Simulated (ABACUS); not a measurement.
# NaCoO2 (R-3m) in ABACUS: runs at scaled volumes

Single points of NaCoO2 at other volumes, in PBEsol.

Everything below comes from runs of ABACUS 3.10.1. Logs are shortened: lines on timing, memory, paths and dates and some standing lists are left out, and cuts for length are marked.

**1. The undisturbed crystal**

It takes space group R-3m (No. 166, trigonal). The conventional cell has a = 2.881 Å, b = 2.881 Å, c = 15.440 Å, α = 90.00°, β = 90.00°, γ = 120.00°. Co (site symmetry -3m) is surrounded by 6 O at 1.93 Å. Na (site symmetry -3m) has 6 O at 2.30 Å as nearest neighbours. Around O (site symmetry 3m) lie 3 Co at 1.93 Å.

The cell is a database's computed one.

**2. Equation of state, PBEsol, collinear spin, ferromagnetic start, 8.70 Å³/atom (volume scaled by 0.94)**

INPUT reads:

```
INPUT_PARAMETERS
suffix              NaCoO2
calculation         scf
basis_type          pw
pseudo_dir          ./
symmetry            1
dft_functional      pbesol
ecutwfc             97
pseudo_rcut         7
nspin               2
nbands              24
ks_solver           dav
smearing_method     fd
smearing_sigma      0.00367493
scf_thr             1e-08
scf_nmax            100
mixing_type         broyden
mixing_beta         0.4
cal_force           1
cal_stress          1
kpar                4
```

STRU reads:

```
ATOMIC_SPECIES
Co 58.9332 Co.upf
Na 22.9898 Na.upf
O 15.9990 O.upf

LATTICE_CONSTANT
1.8897261246

LATTICE_VECTORS
1.4112746038 0.8147997723 5.0415918835
-1.4112746038 0.8147997723 5.0415918835
0.0000000000 -1.6295995448 5.0415918835

ATOMIC_POSITIONS
Direct

Co
0.0
1
0.5000000000 0.5000000000 0.5000000000 1 1 1 mag 2

Na
0.0
1
0.0000000000 0.0000000000 0.0000000000 1 1 1 mag 0

O
0.0
2
0.7694070600 0.7694070600 0.7694070600 1 1 1 mag 0
0.2305929400 0.2305929400 0.2305929400 1 1 1 mag 0
```

KPT reads:

```
K_POINTS
0
Gamma
11 11 11 0 0 0
```

Potentials or basis: PseudoDojo NC SR 0.4.1 PBEsol standard, plane waves.

The run is started by

```sh
> OMP_NUM_THREADS=1 mpirun -np 4 abacus > log
```

running log:

```text
ABACUS v3.10.1

               Atomic-orbital Based Ab-initio Computation at UStc

 ------------------------------------------------------------------------------------

 READING GENERAL INFORMATION
                           global_out_dir = OUT.NaCoO2/
                           global_in_card = INPUT
                               pseudo_dir = ./
                              orbital_dir =
                                    DSIZE = 4
                                    GSIZE = 1

 READING UNITCELL INFORMATION
                                    ntype = 3
                  lattice constant (Bohr) = 1.88973
              lattice constant (Angstrom) = 1

 READING ATOM TYPE 1
                               atom label = Co
                      L=0, number of zeta = 1
                      L=1, number of zeta = 1
                      L=2, number of zeta = 1
             number of atom for this type = 1
               magnetization of element 1 = 2

 READING ATOM TYPE 2
                               atom label = Na
                      L=0, number of zeta = 1
                      L=1, number of zeta = 1
                      L=2, number of zeta = 1
             number of atom for this type = 1
               magnetization of element 2 = 0

 READING ATOM TYPE 3
                               atom label = O
                      L=0, number of zeta = 1
                      L=1, number of zeta = 1
                      L=2, number of zeta = 1
             number of atom for this type = 2
               magnetization of element 3 = 0

                        TOTAL ATOM NUMBER = 4
DIRECT COORDINATES
    atom                   x                   y                   z     mag                  vx                  vy                  vz
taud_Co1            0.5000000000        0.5000000000        0.5000000000  2.0000        0.0000000000        0.0000000000        0.0000000000
taud_Na1            0.0000000000        0.0000000000        0.0000000000  0.0000        0.0000000000        0.0000000000        0.0000000000
taud_O1            0.7694070600        0.7694070600        0.7694070600  0.0000        0.0000000000        0.0000000000        0.0000000000
taud_O2            0.2305929400        0.2305929400        0.2305929400  0.0000        0.0000000000        0.0000000000        0.0000000000

                          Volume (Bohr^3) = 234.735
                             Volume (A^3) = 34.7841

 Lattice vectors: (Cartesian coordinate: in unit of a_0)
             +1.41127             +0.8148            +5.04159
             -1.41127             +0.8148            +5.04159
                   +0             -1.6296            +5.04159
 Reciprocal vectors: (Cartesian coordinate: in unit of 2 pi/a_0)
             +0.35429           +0.204549          +0.0661167
             -0.35429           +0.204549          +0.0661167
                   +0           -0.409098          +0.0661167
 The esolver type has been set to : ksdft_pw

                PAO radial cut off (Bohr) = 7

 Read in pseudopotential file is Co.upf
                     pseudopotential type = NC
          exchange-correlation functional = PBESOL
                 nonlocal core correction = 1
                        valence electrons = 17
                                     lmax = 2
                           number of zeta = 4
                     number of projectors = 6
                           L of projector = 0
[... 5 lines left out ...]
                PAO radial cut off (Bohr) = 7

 Read in pseudopotential file is Na.upf
                     pseudopotential type = NC
          exchange-correlation functional = PBESOL
                 nonlocal core correction = 0
                        valence electrons = 9
                                     lmax = 1
                           number of zeta = 3
                     number of projectors = 4
                           L of projector = 0
                           L of projector = 0
                           L of projector = 1
                           L of projector = 1
                PAO radial cut off (Bohr) = 7

 Read in pseudopotential file is O.upf
                     pseudopotential type = NC
          exchange-correlation functional = PBESOL
                 nonlocal core correction = 1
                        valence electrons = 6
                                     lmax = 2
                           number of zeta = 2
                     number of projectors = 5
                           L of projector = 0
                           L of projector = 0
                           L of projector = 1
                           L of projector = 1
                           L of projector = 2
     initial pseudo atomic orbital number = 23
 The readin total magnetization is 2

 SETUP THE ELECTRONS NUMBER
            electron number of element Co = 17
      total electron number of element Co = 17
            electron number of element Na = 9
      total electron number of element Na = 9
             electron number of element O = 6
       total electron number of element O = 12
[... 79 lines left out ...]
                                       C3 = 2
                                       C4 = 0
                                       C6 = 0
                                       S1 = 3
                                       S3 = 0
                                       S4 = 0
                                       S6 = 2
               POINT GROUP IN SPACE GROUP = D_3d

 SETUP K-POINTS
                                    nspin = 2
                   Input type of k points = Monkhorst-Pack(Gamma)
                                   nkstot = 1331
                       right hand lattice = 1
(for reciprocal lattice: )
                             BRAVAIS TYPE = 7
                     BRAVAIS LATTICE NAME = 07. Rhombohedral (Trigonal) cell
                                    ibrav = 7
                       right hand lattice = 1
(for k-lattice: )
                             BRAVAIS TYPE = 7
                     BRAVAIS LATTICE NAME = 07. Rhombohedral (Trigonal) cell
                                    ibrav = 7
                       right hand lattice = 1
                        ROTATION MATRICES = 12
                               nkstot_ibz = 146
K-POINTS REDUCTION ACCORDING TO SYMMETRY
     IBZ    DIRECT_X    DIRECT_Y    DIRECT_Z  WEIGHT  ibz2bz
       1  0.00000000  0.00000000  0.00000000  0.0008       0
       2  0.09090909  0.00000000  0.00000000  0.0045       1
       3  0.18181818  0.00000000  0.00000000  0.0045       2
       4  0.27272727  0.00000000  0.00000000  0.0045       3
       5  0.36363636  0.00000000  0.00000000  0.0045       4
       6  0.45454545  0.00000000  0.00000000  0.0045       5
[... 22 lines left out ...]
      29 -0.27272727  0.36363636  0.00000000  0.0090      40
      30 -0.27272727  0.27272727  0.00000000  0.0045      41
[... 116 further k points ...]

                               nkstot now = 146
[... K-POINTS DIRECT COORDINATES: 146 rows ...]

           k-point number in this process = 37
       minimum distributed K point number = 36
[... stars of the k points ...]
                             nks(nspin=2) = 74
                          nkstot(nspin=2) = 292

[... K-POINTS CARTESIAN COORDINATES: 74 rows ...]

[... K-POINTS DIRECT COORDINATES: 74 rows ...]

 SETUP PLANE WAVES FOR WAVE FUNCTIONS
     energy cutoff for wavefunc (unit:Ry) = 97
              fft grid for wave functions = [ 64, 64, 64 ]
                    number of plane waves = 5187
                         number of sticks = 493

 PARALLEL PW FOR WAVE FUNCTIONS
     PROC   COLUMNS(POT)             PW
        1            493           5187
 --------------- sum -------------------
        1            493           5187

 SETUP NONLOCAL PSEUDOPOTENTIALS IN PLANE WAVE BASIS
 Co non-local projectors:
 projector 1 L=0
 projector 2 L=0
 projector 3 L=1
 projector 4 L=1
 projector 5 L=2
 projector 6 L=2
 Na non-local projectors:
 projector 1 L=0
 projector 2 L=0
 projector 3 L=1
 projector 4 L=1
 O non-local projectors:
 projector 1 L=0
 projector 2 L=0
 projector 3 L=1
 projector 4 L=1
 projector 5 L=2
      TOTAL NUMBER OF NONLOCAL PROJECTORS = 52

 Init Non-Local PseudoPotential table :
 Init Non-Local-Pseudopotential done.

                                     npwx = 3821

 Make real space PAO into reciprocal space.
       max mesh points in Pseudopotential = 701
     dq(describe PAO in reciprocal space) = 0.01
                                    max q = 1186

 number of pseudo atomic orbitals for Co is 4
WARNING: norm of atomic wavefunction # 3 of atomic type Co is 0.999987, renormalized
WARNING: norm of atomic wavefunction # 4 of atomic type Co is 0.99734, renormalized

 number of pseudo atomic orbitals for Na is 3
WARNING: norm of atomic wavefunction # 3 of atomic type Na is 0.965363, renormalized

 number of pseudo atomic orbitals for O is 2
WARNING: norm of atomic wavefunction # 2 of atomic type O is 0.999978, renormalized

 -------------------------------------------
 SELF-CONSISTENT
 -------------------------------------------
                                 init_chg = atomic

 PW ALGORITHM --------------- ION=   1  ELEC=   1--------------------------------

          total magnetism (Bohr mag/cell) = 0.328072
       absolute magnetism (Bohr mag/cell) = 0.567677
                        nelec for spin up = 19.164
                      nelec for spin down = 18.836
[... 161 lines left out ...]
 Density error is 6.0787340129e-09
                          Error Threshold = 8.51545080724e-11
----------------------------------------------------------
     Energy           Rydberg                 eV
----------------------------------------------------------
 E_KohnSham     -462.9241458626      -6298.4061255140
 E_KS(sigma->0) -462.9241454676      -6298.4061201396
 E_Harris       -462.9240664510      -6298.4050450645
 E_band         -33.6183096560       -457.4005684495
 E_one_elec     -245.8027925120      -3344.3185624747
 E_Hartree      145.3192529460       1977.1698691689
 E_xc           -85.8696195500       -1168.3161109727
 E_Ewald        -276.5709859565      -3762.9413104867
 E_entropy(-TS) -0.0000007900        -0.0000107488
 E_descf        0.0000000000         0.0000000000
 E_exx          0.0000000000         0.0000000000
 E_Fermi        0.9385014824         12.7689677419
----------------------------------------------------------

 charge density convergence is achieved
 final etot is -6298.4061255 eV
 EFERMI = 12.768967742 eV

 STATE ENERGY(eV) AND OCCUPATIONS    NSPIN == 2
SPIN UP :
 1/37 kpoint (Cartesian) = 0.0000 0.0000 0.0000 (3821 pws)
       1       -82.6650    0.000751315
       2       -46.1056    0.000751315
       3       -46.1056    0.000751315
       4       -46.0173    0.000751315
       5       -38.8337    0.000751315
       6       -11.1224    0.000751315
[... 146 lines left out ...]
      23        21.3969    5.16374e-78
      24        23.1316        0.00000

[... levels at 68 further k points ...]

------------------------------------------------------------------------------------------
 TOTAL-FORCE (eV/Angstrom)
------------------------------------------------------------------------------------------
                       Co1         0.0000000000         0.0000000000         0.0000000000
                       Na1         0.0000000000         0.0000000000         0.0000000000
                        O1         0.0000000000         0.0000000000        -0.0353529825
                        O2         0.0000000000         0.0000000000         0.0353529825
------------------------------------------------------------------------------------------

----------------------------------------------------------------
 TOTAL-STRESS (KBAR)
----------------------------------------------------------------
       126.3872178467         0.0000000000         0.0000000000
         0.0000000000       126.3872178584         0.0000000017
         0.0000000000         0.0000000017        82.6095991050
----------------------------------------------------------------
 TOTAL-PRESSURE: 111.794678 KBAR

 --------------------------------------------
 !FINAL_ETOT_IS -6298.4061255140459252 eV
 --------------------------------------------
```

Wall time 6.3 min (4 MPI ranks of Intel Xeon Platinum 8259CL at 2.50GHz (Skylake/Cascade Lake), shared host); peak memory 1.1 GiB.

Results:

* Free energy: -6298.4061 eV
* Pressure: 11.2 GPa
* Largest force: 0.035 eV/Å
* Band gap on the k mesh: 0.87 eV, indirect (least direct gap 0.95 eV)
* Net moment: 0.00 μB per cell
* Absolute moment: 0.00 μB per cell

Caveat: the starting moments collapsed, and a magnetic state may lie lower; an odd mesh through Γ misses points on the zone boundary, where band edges often lie.

**3. Equation of state, PBEsol, collinear spin, ferromagnetic start, 8.88 Å³/atom (volume scaled by 0.96)**

INPUT is that of step 2.

STRU: that of step 2 with these lines changed.

```diff
@@ -9,5 +9,5 @@
 LATTICE_VECTORS
-1.4112746038 0.8147997723 5.0415918835
--1.4112746038 0.8147997723 5.0415918835
-0.0000000000 -1.6295995448 5.0415918835
+1.4212134848 0.8205379880 5.0770972214
+-1.4212134848 0.8205379880 5.0770972214
+0.0000000000 -1.6410759760 5.0770972214
```

KPT is that of step 2.

Potentials or basis: PseudoDojo NC SR 0.4.1 PBEsol standard, plane waves.

The run is started by

```sh
> OMP_NUM_THREADS=1 mpirun -np 4 abacus > log
```

Run time: 6.5 min. Hardware: 4 MPI ranks of Intel Xeon Platinum 8259CL at 2.50GHz (Skylake/Cascade Lake), shared host; peak memory 1.2 GiB.

It converged, with:

| Item | Value |
| --- | --- |
| Free energy | -6298.4466 eV |
| Pressure | 6.4 GPa |
| Largest force | 0.156 eV/Å |
| Band gap on the k mesh | 0.82 eV, indirect (least direct gap 0.91 eV) |
| Net moment | 0.00 μB per cell |
| Absolute moment | 0.00 μB per cell |

Caveat: the starting moments collapsed, and a magnetic state may lie lower; an odd mesh through Γ misses points on the zone boundary, where band edges often lie.

**4. Equation of state, PBEsol, collinear spin, ferromagnetic start, 9.07 Å³/atom (volume scaled by 0.98)**

INPUT is that of step 3.

STRU: that of step 3 with these lines changed.

```diff
@@ -9,5 +9,5 @@
 LATTICE_VECTORS
-1.4212134848 0.8205379880 5.0770972214
--1.4212134848 0.8205379880 5.0770972214
-0.0000000000 -1.6410759760 5.0770972214
+1.4310152668 0.8261970495 5.1121127915
+-1.4310152668 0.8261970495 5.1121127915
+0.0000000000 -1.6523940990 5.1121127915
```

KPT is that of step 3.

The run is started by

```sh
> OMP_NUM_THREADS=1 mpirun -np 4 abacus > log
```

It took 5.6 min on 4 MPI ranks of Intel Xeon Platinum 8259CL at 2.50GHz (Skylake/Cascade Lake), shared host; peak memory 1.2 GiB.

The run converged. Its results:

- Free energy: -6298.4662 eV
- Pressure: 2.1 GPa
- Largest force: 0.330 eV/Å
- Band gap on the k mesh: 0.78 eV, indirect (least direct gap 0.86 eV)
- Net moment: 0.00 μB per cell
- Absolute moment: 0.00 μB per cell

Caveat: the starting moments collapsed, and a magnetic state may lie lower; an odd mesh through Γ misses points on the zone boundary, where band edges often lie.
